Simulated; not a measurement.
AgB$_{2}$ (P6/mmm) under several functionals

Plane-wave DFT with scalar-relativistic PAW potentials. The same structure was relaxed (cell and atoms, symmetry kept) in separate runs at each level. No spin polarisation.

| level | cutoff (eV) | k mesh | V (Å³/atom) | a (Å) | c (Å) | B0 (GPa) |
| --- | --- | --- | --- | --- | --- | --- |
| PBE+D3(BJ) | 420 | 18×18×10 | 10.329 | 2.998 | 3.981 | – |
| r2SCAN | 500 | 18×18×10 | 10.652 | 3.013 | 4.065 | – |
| PBE | 420 | 18×18×10 | 10.700 | 3.022 | 4.058 | 139 |

Problem. Where does LDA (420 eV, k mesh 18×18×10) fall?

Solution. V (Å³/atom) 10.017, a (Å) 2.980, c (Å) 3.907. Its volume is the smallest of the set. The usual order of volumes, LDA < PBE, holds here (10.017, 10.700 Å³/atom). As a rule LDA overbinds; PBE's gradient term for exchange weakens bonds. Adding D3 to PBE changes the volume by -3.5 %; the term is attractive, so it pulls cells in. In metals the pairwise form ignores screening by the conduction electrons and often pulls in too far. r2SCAN lies 0.5 % under PBE in volume.

Cost: 11 of the runs behind this (inputs of 3 atoms) took 37 to 72 s of wall time each (median 61 s), on one thread of Intel Xeon at 2.5 GHz (Skylake/Cascade Lake), where recorded. Some hosts were shared, and the program was a development build.
